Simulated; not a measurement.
What does this script print? It uses the program's Python interface.

Script `pdos_cuni.py`:
```python
"""Which atoms and shells make the states of CuNi."""

import dft as az
import numpy as np

lattice = az.Lattice.of(
    [1.287151, -2.061246, 0.0],
    [1.287151, 2.061246, 0.0],
    [0.0, 0.0, 4.133149],
)
sites = [
    ("Cu", [0.5, 0.5, 0.5]),
    ("Ni", [0.0, 0.0, 0.0]),
]
crystal = az.Crystal(lattice=lattice)
for symbol, position in sites:
    crystal = crystal.atom(symbol, position)
crystal = crystal.moments(Ni=1.5)

job = (
    crystal.calculation()
    .occupations("fermi_dirac", width=0.05)
    .functional("pbesol")
    .scf(tolerance=1e-09)
    .basis(31 * az.Ry)
    .kpoints(14, 14, 7)
    .spin("collinear")
    .scf(extra_bands=10)
    .density_of_states(projected=True, energy_step=0.05)
)
history = []
done = job.session().plan().execute(on_event=lambda event: history.append(event["data"]["dr2_ev"]) if event["event"] == "scf_iter" else None)
data = done.report
print("density residual by iteration (eV):", " ".join(f"{value:.1e}" for value in history[:40]))

dos = done.density_of_states()
energy = np.asarray(dos.energies_ev) - dos.fermi_ev
curves = {}
for site in done.projected_density_of_states().sites:
    for shell in site.shells:
        weight = sum(np.sum(curve.g_bin_mean_per_ev, axis=0) for curve in shell.curves)
        name = f"{site.species} {shell.label}"
        curves[name] = curves.get(name, 0) + weight

print("E-EF   " + " ".join(f"{name:>8s}" for name in curves))
for e in np.arange(-10, 4 + 0.1, 0.5):
    print(f"{e:5.1f}  " + " ".join(f"{np.interp(e, energy, g):8.3f}" for g in curves.values()))
```

`python pdos_cuni.py` gives:
```text
RunWarning: the starting moments were not kept: the SCF closed with an absolute magnetisation of 2.2e-6 μB, where they sum to 1.5 μB in size (1 site). That is at most 0.1 of that sum. Measured as [...]
density residual by iteration (eV): 2.4e+01 6.1e-01 1.4e+00 2.3e+00 1.4e-01 9.5e-02 8.2e-02 4.4e-03 1.2e-04 3.9e-05 2.1e-05 5.2e-06 2.1e-07 2.3e-09 1.1e-09 2.0e-10
E-EF      Cu 3S    Cu 4S    Cu 3P    Cu 3D    Ni 3S    Ni 4S    Ni 3P    Ni 3D
-10.0     0.000    0.000    0.000    0.000    0.000    0.000    0.000    0.000
 -9.5     0.000    0.000    0.000    0.000    0.000    0.000    0.000    0.000
 -9.0     0.000    0.039    0.000    0.000    0.001    0.027    0.000    0.000
 -8.5     0.001    0.070    0.000    0.001    0.001    0.049    0.000    0.000
 -8.0     0.001    0.096    0.000    0.002    0.001    0.065    0.001    0.001
 -7.5     0.001    0.135    0.001    0.005    0.001    0.083    0.001    0.003
 -7.0     0.001    0.140    0.001    0.009    0.001    0.088    0.001    0.006
 -6.5     0.000    0.145    0.001    0.017    0.001    0.093    0.001    0.012
 -6.0     0.000    0.167    0.001    0.041    0.001    0.143    0.002    0.026
 -5.5     0.000    0.185    0.001    0.098    0.000    0.173    0.002    0.051
 -5.0     0.000    0.222    0.002    0.311    0.000    0.218    0.002    0.128
 -4.5     0.000    0.225    0.002    1.194    0.000    0.237    0.002    0.346
 -4.0     0.000    0.109    0.001    2.117    0.000    0.144    0.002    0.735
 -3.5     0.000    0.097    0.002    3.727    0.000    0.044    0.004    1.233
 -3.0     0.000    0.098    0.002    3.842    0.000    0.062    0.003    1.336
 -2.5     0.000    0.060    0.001    1.901    0.000    0.065    0.001    1.238
 -2.0     0.000    0.026    0.001    2.424    0.000    0.070    0.001    1.690
 -1.5     0.000    0.037    0.000    1.869    0.000    0.089    0.001    1.632
 -1.0     0.000    0.050    0.001    1.741    0.000    0.119    0.001    3.970
 -0.5     0.000    0.061    0.000    0.693    0.000    0.071    0.000    4.600
  0.0     0.000    0.071    0.000    0.084    0.000    0.052    0.000    1.173
  0.5     0.000    0.113    0.000    0.078    0.000    0.079    0.000    0.492
  1.0     0.000    0.134    0.000    0.076    0.000    0.096    0.000    0.305
  1.5     0.000    0.108    0.000    0.051    0.000    0.093    0.000    0.186
  2.0     0.000    0.093    0.000    0.039    0.000    0.089    0.000    0.131
  2.5     0.000    0.080    0.000    0.030    0.000    0.086    0.000    0.099
  3.0     0.000    0.069    0.000    0.022    0.000    0.077    0.000    0.072
  3.5     0.000    0.054    0.000    0.016    0.000    0.060    0.000    0.049
  4.0     0.000    0.042    0.000    0.011    0.000    0.046    0.000    0.034
```
(Warnings from the package without file and line, shortened.)

Caveats:
- The SCF didn't keep the moments it started from (some shrank, vanished or turned); what is printed is the state reached.
- For a metal this k-point mesh is coarse: on a finer one energies can move by several to tens of meV an atom and pressures by half a GPa or more, differences at one mesh by less.
- This cell is a computed structure, which may not be the phase found in nature.
- Curves are summed over the cell's atoms. Only shells that the potentials hold have channels, so projections don't add up to the total, least of all where a shell is missing (p of most metals); heights and places of peaks move with the mesh.
- The density of states is complete only as far up as bands were computed.
- Timing: 32 s on 1 thread of Arm Neoverse V1, on a shared host, peak memory 0.56 GiB.
